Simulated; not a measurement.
A plane-wave DFT run (scalar-relativistic PAW potentials unless the input names others): input and command.

```yaml
crystal:
  lattice:
    - [6.5867301353, 0.0, 0.0]
    - [0.0, 6.6017088948, 0.0]
    - [0.0, 0.0, 4.2610603721]
  atoms:
    - { symbol: Ca, position: [0.0, 0.0, 0.0] }
    - { symbol: Ca, position: [0.5, 0.5, 0.5] }
    - { symbol: Cl, position: [0.304737938, 0.3057774581, 0.0] }
    - { symbol: Cl, position: [0.695262062, 0.6942225419, 0.0] }
    - { symbol: Cl, position: [0.804737938, 0.1942225419, 0.5] }
    - { symbol: Cl, position: [0.195262062, 0.8057774581, 0.5] }
basis:
  ecutwfc: 420
kpoints:
  mp_grid: { grid: [4, 4, 6] }
hamiltonian:
  xc: pbe
scf:
  occupations: { method: gaussian, width: 0.02 }
  max_iter: 50
output:
  forces: true
  eigenvalues: true
  stress: true
accuracy: [1, 2]
```

```bash
dft run input.yaml --threads 1 --pin off --max-ram 2560MiB --backend cpu --events-out ev --progress --plain --runs-dir out
```

Q: Will this input run?

A: The program refuses it, because of a value of the wrong type (accuracy: not typed → [1, 2]). Without that key it is accepted.

Abridged log:
```
Error: YAML parse error: error: line 26 column 11: expected string scalar
  --> <input>:26:11
   |
24 |   eigenvalues: true
25 |   stress: true
26 | accuracy: [1, 2]
   |           ^ expected string scalar
```